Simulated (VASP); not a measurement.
# Ti3Pt (Pm-3n) in VASP: further runs

One crystal, Ti3Pt, is run at these levels: r2SCAN, PBEsol; tasks: relaxation of cell and atoms.

Everything below comes from runs of VASP 6.6.1. Logs are shortened: lines on timing, memory, paths and dates and some standing lists are left out, and cuts for length are marked.

### 1 Starting point

Symmetry: Pm-3n, No. 223, cubic system. Conventional cell: a = 5.030 Å, b = 5.030 Å, c = 5.030 Å, α = 90.00°, β = 90.00°, γ = 90.00°. Around Ti (site symmetry -4m2) lie 2 Ti at 2.51 to 2.52 Å and 4 Pt at 2.81 Å. Pt (site symmetry m-3) is surrounded by 12 Ti at 2.81 Å.

### 2 Relaxation of cell and atoms, r2SCAN

Input file INCAR:

```
SYSTEM = Ti3Pt
PREC = Accurate ; ENCUT = 600
EDIFF = 1E-6 ; ISMEAR = 1
SIGMA = 0.1 ; LREAL = .False.
LASPH = .True. ; NELM = 80
ALGO = Normal ; ISIF = 3
LWAVE = .False. ; LCHARG = .False.
METAGGA = R2SCAN ; LMIXTAU = .True.
IBRION = 2 ; NSW = 90
EDIFFG = -0.01 ; KPAR = 2
```

Input file KPOINTS:

```
regular mesh
0
Gamma
  8 8 8
  0 0 0
```

Input file POSCAR:

```
Ti3Pt
1.0
    5.0300000000      0.0000000000      0.0000000000
    0.0000000000      5.0300000000      0.0000000000
    0.0000000000      0.0000000000      5.0300000000
Ti Pt
6 2
Direct
    0.2500000000      0.0000000000      0.5000000000
    0.5000000000      0.7500000000      0.0000000000
    0.7500000000      0.0000000000      0.5000000000
    0.5000000000      0.2500000000      0.0000000000
    0.0000000000      0.5000000000      0.7500000000
    0.0000000000      0.5000000000      0.2500000000
    0.0000000000      0.0000000000      0.0000000000
    0.5000000000      0.5000000000      0.5000000000
```

Potentials or basis: VASP PAW PBE potentials, release 64 (Ti_sv, Pt).

Run with:

```
cat potpaw_PBE.64/Ti_sv/POTCAR potpaw_PBE.64/Pt/POTCAR > POTCAR
mpirun -np 2 vasp_std > vasp.out
```

OUTCAR:

```text
SYSTEM = Ti3Pt
   PREC = Accurate
   ENCUT = 600
   EDIFF = 1E-6
   ISMEAR = 1
   LREAL = .False.
   LASPH = .True.
   NELM = 80
   ISIF = 3
   METAGGA = R2SCAN
   IBRION = 2
   NSW = 90
   EDIFFG = -0.01

 ion  position               nearest neighbor table
   1  0.250  0.000  0.500-   3 2.52   3 2.52   8 2.81   7 2.81   8 2.81   7 2.81
   2  0.500  0.750  0.000-   4 2.52   4 2.52   8 2.81   8 2.81   7 2.81   7 2.81
   3  0.750  0.000  0.500-   1 2.52   1 2.52   8 2.81   7 2.81   8 2.81   7 2.81
   4  0.500  0.250  0.000-   2 2.52   2 2.52   8 2.81   8 2.81   7 2.81   7 2.81
   5  0.000  0.500  0.750-   6 2.52   6 2.52   8 2.81   7 2.81   7 2.81   8 2.81
   6  0.000  0.500  0.250-   5 2.52   5 2.52   8 2.81   7 2.81   7 2.81   8 2.81
   7  0.000  0.000  0.000-   1 2.81   2 2.81   3 2.81   4 2.81   5 2.81   6 2.81   1 2.81   3 2.81
                             5 2.81   6 2.81   2 2.81   4 2.81
   8  0.500  0.500  0.500-   1 2.81   2 2.81   3 2.81   4 2.81   5 2.81   6 2.81   2 2.81   4 2.81
                             1 2.81   3 2.81   5 2.81   6 2.81

  LATTYP: Found a simple cubic cell.
 ALAT       =     5.0300000000

  Lattice vectors:

 A1 = (   5.0300000000,   0.0000000000,   0.0000000000)
 A2 = (   0.0000000000,   5.0300000000,   0.0000000000)
 A3 = (   0.0000000000,   0.0000000000,   5.0300000000)

Analysis of symmetry for initial positions (statically):
=====================================================================
 Subroutine PRICEL returns:
 Original cell was already a primitive cell.

 Routine SETGRP: Setting up the symmetry group for a
 simple cubic supercell.

 Subroutine GETGRP returns: Found 48 space group operations
 (whereof 24 operations were pure point group operations)
 out of a pool of 48 trial point group operations.

The static configuration has the point symmetry T_h .
 The point group associated with its full space group is O_h .

Analysis of symmetry for dynamics (positions and initial velocities):
=====================================================================
 Subroutine PRICEL returns:
 Original cell was already a primitive cell.

 Routine SETGRP: Setting up the symmetry group for a
 simple cubic supercell.

 Subroutine GETGRP returns: Found 48 space group operations
 (whereof 24 operations were pure point group operations)
 out of a pool of 48 trial point group operations.

The dynamic configuration has the point symmetry T_h .
 The point group associated with its full space group is O_h .

 Subroutine INISYM returns: Found 48 space group operations
 (whereof 24 operations are pure point group operations),
 and found     1 'primitive' translations

----------------------------------------------------------------------------------------

                                     Primitive cell

  volume of cell :     127.2635

  direct lattice vectors                    reciprocal lattice vectors
     5.030000000  0.000000000  0.000000000     0.198807157  0.000000000  0.000000000
     0.000000000  5.030000000  0.000000000     0.000000000  0.198807157  0.000000000
     0.000000000  0.000000000  5.030000000     0.000000000  0.000000000  0.198807157

  length of vectors
     5.030000000  5.030000000  5.030000000     0.198807157  0.198807157  0.198807157

  position of ions in fractional coordinates (direct lattice)
     0.250000000  0.000000000  0.500000000
     0.500000000  0.750000000  0.000000000
     0.750000000  0.000000000  0.500000000
     0.500000000  0.250000000  0.000000000
     0.000000000  0.500000000  0.750000000
     0.000000000  0.500000000  0.250000000
     0.000000000  0.000000000  0.000000000
     0.500000000  0.500000000  0.500000000

  ion indices of the primitive-cell ions
   primitive index   ion index
                 1           1
                 2           2
                 3           3
                 4           4
                 5           5
                 6           6
                 7           7
                 8           8

----------------------------------------------------------------------------------------

 KPOINTS: regular mesh

Automatic generation of k-mesh.
 Grid dimensions read from file:
 generate k-points for:    8    8    8

 Generating k-lattice:

  Cartesian coordinates                     Fractional coordinates (reciprocal lattice)
     0.024850895  0.000000000  0.000000000     0.125000000  0.000000000  0.000000000
     0.000000000  0.024850895  0.000000000     0.000000000  0.125000000  0.000000000
     0.000000000  0.000000000  0.024850895     0.000000000  0.000000000  0.125000000

  Length of vectors
     0.024850895  0.024850895  0.024850895

  Shift w.r.t. Gamma in fractional coordinates (k-lattice)
     0.000000000  0.000000000  0.000000000

 Subroutine IBZKPT returns following result:
 ===========================================

 Found     35 irreducible k-points:

 Following reciprocal coordinates:
            Coordinates               Weight
  0.000000  0.000000  0.000000      1.000000
  0.125000  0.000000  0.000000      6.000000
  0.250000  0.000000  0.000000      6.000000
  0.375000  0.000000  0.000000      6.000000
  0.500000  0.000000  0.000000      3.000000
  0.125000  0.125000  0.000000     12.000000
[... 16 lines left out ...]
  0.375000  0.375000  0.125000     24.000000
  0.500000  0.375000  0.125000     24.000000
 [... further k-points ...]
   k-points           NKPTS =     35   k-points in BZ     NKDIM =     35   number of bands    NBANDS=     55
   number of dos      NEDOS =    301   number of ions     NIONS =      8
   total plane-waves  NPLWV =  64000
   dimension x,y,z NGX =    40 NGY =   40 NGZ =   40
   dimension x,y,z NGXF=    80 NGYF=   80 NGZF=   80
   ions per type =               6   2
   NGX,Y,Z   is equivalent  to a cutoff of  13.22, 13.22, 13.22 a.u.
   NGXF,Y,Z  is equivalent  to a cutoff of  26.44, 26.44, 26.44 a.u.
 SYSTEM =  Ti3Pt
   PREC   = accura    normal or accurate (medium, high low for compatibility)
   ISTART =      0    job   : 0-new  1-cont  2-samecut
   ICHARG =      2    charge: 1-file 2-atom 10-const
   ISPIN  =      1    spin polarized calculation?
   LNONCOLLINEAR =      F non collinear calculations
   LSORBIT =      F    spin-orbit coupling
   LASPH  =      T    aspherical Exc in radial PAW
   ENCUT  =  600.0 eV  44.10 Ry    6.64 a.u.  10.05 10.05 10.05*2*pi/ulx,y,z
   NELM   =     80;   NELMIN=  2; NELMDL= -5     # of ELM steps
   EDIFF  = 0.1E-05   stopping-criterion for ELM
   LREAL  =      F    real-space projection
   EDIFFG = -.1E-01   stopping-criterion for IOM
   NSW    =     90    number of steps for IOM
   IBRION =      2    ionic relax: 0-MD 1-quasi-New 2-CG
   NFREE  =      1    steps in history (QN), initial steepest desc. (CG)
   ISIF   =      3    stress and relaxation
   ISYM   =      2    0-nonsym 1-usesym 2-fastsym
   POTIM  = 0.5000    time-step for ionic-motion
   TEBEG  =    0.0;   TEEND  =   0.0 temperature during run
   PSTRESS=    0.0 pullay stress
   NELECT =      92.0000    total number of electrons
   NUPDOWN=      -1.0000    fix difference up-down
   EMIN   =  10.00;   EMAX   =-10.00  energy-range for DOS
   EFERMI =   0.00;   METHOD = LEGACY
   ISMEAR =     1;   SIGMA  =   0.10  broadening in eV -4-tet -1-fermi 0-gaus
   EFERMI_NEDOS =   21; number of points for ismear=-14 and -15
   IALGO  =     38    algorithm
   IMIX   =      4    mixing-type and parameters
     AMIX     =   0.40;   BMIX     =  1.00
     AMIX_MAG =   1.60;   BMIX_MAG =  1.00
  volume/ion in A,a.u.               =      15.91       107.35
  Fermi-wavevector in a.u.,A,eV,Ry     =   1.469274  2.776525 29.371795  2.158766
  Thomas-Fermi vector in A             =   2.584671
   LORBIT       =      0    0 simple, 1 ext, 2 COOP (PROOUT), +10 PAW based schemes
   METAGGA = R2SCAN    functional components
   LHFCALC =     F    Hartree Fock is set to
   AEXX    =    0.0000 exact exchange contribution
   IVDW    =     0    specifies the selected vdW correction
   LEPSILON=     F    determine dielectric tensor
   LRPA    =     F    only Hartree local field effects (RPA)
 conjugate gradient relaxation of ions
 non-spin polarized calculation
 Methfessel and Paxton  Order N= 1 SIGMA  =   0.10
  energy-cutoff  :      600.00
  volume of cell :      127.26
 maximum number of plane-waves:      4272
   NGX = 21   NGY = 21   NGZ = 21

--------------------------------------- Ionic step        1  -------------------------------------------

 number of electron      92.0000004 magnetization

 Free energy of the ion-electron system (eV)
  ---------------------------------------------------
  ext. energy  EPLUGINS =         0.00000000
  ---------------------------------------------------
  free energy    TOTEN  =      -186.28903918 eV

  energy without entropy =     -186.29052252  energy(sigma->0) =     -186.28953363

------------------------ aborting loop because EDIFF is reached ----------------------------------------

  FORCE on cell =-STRESS in cart. coord.  units (eV):
  Direction    XX          YY          ZZ          XY          YZ          ZX
  --------------------------------------------------------------------------------------
  -------------------------------------------------------------------------------------
  Total       -0.1913845     -0.1913845     -0.1913845     -0.0000000      0.0000000     -0.0000000
  in kB       -2.4094253     -2.4094253     -2.4094253     -0.0000000      0.0000000     -0.0000000
  external PRESSURE =      -2.4094253 kB  Pullay stress =       0.0000000 kB
[... 69 lines left out ...]
  energy  without entropy=     -186.2903931074  energy(sigma->0) =     -186.28939706

--------------------------------------- Ionic step        3  -------------------------------------------

 number of electron      92.0000001 magnetization

 Free energy of the ion-electron system (eV)
  ---------------------------------------------------
  ext. energy  EPLUGINS =         0.00000000
  ---------------------------------------------------
  free energy    TOTEN  =      -186.28917886 eV

  energy without entropy =     -186.29066390  energy(sigma->0) =     -186.28967388

 E-fermi :   9.4156     XC(G=0): -13.2560

 val. band max:        9.4016992706   @ k =   0.2500   0.2500   0.1250
 cond. band min:       9.4266402043   @ k =   0.5000   0.5000   0.5000
 fundamental gap:      0.0249409336
 Fermi energy:         9.4156433271

 k-point     1 :       0.0000    0.0000    0.0000
  band No.  band energies     occupation
      1     -49.4995      2.00000
      2     -49.4343      2.00000
      3     -49.4343      2.00000
      4     -49.2523      2.00000
      5     -49.2523      2.00000
      6     -49.2523      2.00000
[... 1381 lines left out ...]
     54      11.3468     -0.00000
     55      11.5365      0.00000

 [... further k-points ...]

------------------------ aborting loop because EDIFF is reached ----------------------------------------

  FORCE on cell =-STRESS in cart. coord.  units (eV):
  Direction    XX          YY          ZZ          XY          YZ          ZX
  --------------------------------------------------------------------------------------
  -------------------------------------------------------------------------------------
  Total        0.0331608      0.0331608      0.0331608      0.0000000     -0.0000000     -0.0000000
  in kB        0.4180701      0.4180701      0.4180701      0.0000000     -0.0000000     -0.0000000
  external PRESSURE =       0.4180701 kB  Pullay stress =       0.0000000 kB
[... 23 lines left out ...]
  FREE ENERGIE OF THE ION-ELECTRON SYSTEM (eV)
  ---------------------------------------------------
  free  energy   TOTEN  =      -186.2891788649 eV

  energy  without entropy=     -186.2906639008  energy(sigma->0) =     -186.28967388

 reached required accuracy - stopping structural energy minimisation
```

Run time: 14 min. Hardware: 2 MPI ranks of Intel Xeon Platinum 8488C (Sapphire Rapids), shared host; peak memory 0.43 GiB.

Results:

```yaml
Free_energy: -186.2892 eV
Relaxed_volume: 15.89 Å³/atom
Relaxed_cell: a = 5.028 Å, b = 5.028 Å, c = 5.028 Å, α = 90.00°, β = 90.00°, γ = 90.00°
Space_group_after_relaxing_to_0.05_Å: Pm-3n (No. 223)
Energy_gained_by_relaxing: 0.0 meV/atom
Ionic_steps: 3
Pressure_after_relaxing: 0.0 GPa
Band_gap_on_the_k_mesh: none (metal or under the smearing width)
```

The path:
| step | energy change (eV) | largest force (eV/Å) | pressure (GPa) | volume (Å³) |
| --- | --- | --- | --- | --- |
| 1 | 0.0000 | 0.0000 | -0.24 | 127.26 |
| 2 | 0.0001 | 0.0000 | 0.35 | 126.82 |
| 3 | -0.0001 | 0.0000 | 0.04 | 127.08 |

Final structure:
```
Ti Pt
1.0
     5.02761    0.00000    0.00000
     0.00000    5.02761    0.00000
     0.00000    0.00000    5.02761
Ti Pt
6 2
Direct
  0.25000 0.00000 0.50000
  0.50000 0.75000 0.00000
  0.75000 0.00000 0.50000
  0.50000 0.25000 0.00000
  0.00000 0.50000 0.75000
  0.00000 0.50000 0.25000
  0.00000 0.00000 0.00000
  0.50000 0.50000 0.50000
```

Caveat: the PAW data sets were made with another functional, which shifts forces and pressure a little.

(Part 1 of 2 ends here.)
